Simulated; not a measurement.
Swapping elements in the structure of Al3GaN4

Method: DFT PBEsol, scalar-relativistic, plane waves, PAW. Run with 420 eV cutoff, 6×6×6 k-mesh, Gaussian smearing of 0.02 eV, no spin polarisation.

Starting point, cell and atoms relaxed:

```
Al Ga N
1.0
     4.40699    0.00000    0.00000
     0.00000    4.40699    0.00000
     0.00000    0.00000    4.40699
Al Ga N
3 1 4
Cartesian
  2.2035 2.2035 0.0000
  2.2035 0.0000 2.2035
  0.0000 2.2035 2.2035
  0.0000 0.0000 0.0000
  3.2819 3.2819 1.1251
  3.2819 1.1251 3.2819
  1.1251 3.2819 3.2819
  1.1251 1.1251 1.1251
```

Each substitution replaces an element on all its sites; cell and atoms are then relaxed within the symmetry of the start. The crystals needn't be the stable forms of their compositions. Lengths are those of the primitive cell. Mesh and smearing follow each crystal's size and gap, and all runs are without spin polarisation.

(1) Give the relaxed structure after Ga→In, N→As.

(2) Give the relaxed structure after Ga→In, N→P.

Results:

(1)
```
Al In As
1.0
     5.76993    0.00000    0.00000
     0.00000    5.76993    0.00000
     0.00000    0.00000    5.76993
Al In As
3 1 4
Direct
  0.50000 0.50000 0.00000
  0.50000 0.00000 0.50000
  0.00000 0.50000 0.50000
  0.00000 0.00000 0.00000
  0.73972 0.73972 0.26028
  0.73972 0.26028 0.73972
  0.26028 0.73972 0.73972
  0.26028 0.26028 0.26028
```
Symmetry: P-43m, No. 215, cubic system. The conventional cell has a = 5.770 Å, b = 5.770 Å, c = 5.770 Å, α = 90.00°, β = 90.00°, γ = 90.00°. Al (site symmetry -42m) is surrounded by 4 As at 2.47 Å. In (site symmetry -43m) has 4 As at 2.60 Å as nearest neighbours. As (site symmetry 3m) is surrounded by 3 Al at 2.47 Å and 1 In at 2.60 Å.

(2)
```
Al In P
1.0
     5.56558    0.00000    0.00000
     0.00000    5.56558    0.00000
     0.00000    0.00000    5.56558
Al In P
3 1 4
Direct
  0.50000 0.50000 0.00000
  0.50000 0.00000 0.50000
  0.00000 0.50000 0.50000
  0.00000 0.00000 0.00000
  0.73926 0.73926 0.26074
  0.73926 0.26074 0.73926
  0.26074 0.73926 0.73926
  0.26074 0.26074 0.26074
```
It takes space group P-43m (No. 215, cubic). The conventional cell has a = 5.566 Å, b = 5.566 Å, c = 5.566 Å, α = 90.00°, β = 90.00°, γ = 90.00°. Around Al (site symmetry -42m) lie 4 P at 2.38 Å. In (site symmetry -43m) has 4 P at 2.51 Å as nearest neighbours. P (site symmetry 3m) is surrounded by 3 Al at 2.38 Å and 1 In at 2.51 Å.

Run times: 6 of the runs behind this (inputs of 8 atoms) took 7.3 to 15 s of wall time each (median 11 s), on 2 threads of various Arm Neoverse and Intel Xeon processors. Launch command: `dft run input.yaml --threads 2 --pin off --max-ram 5120MiB --backend cpu --events-out ev --progress --plain --runs-dir out`. The hosts were shared, so the times are rough. The program was a development build.
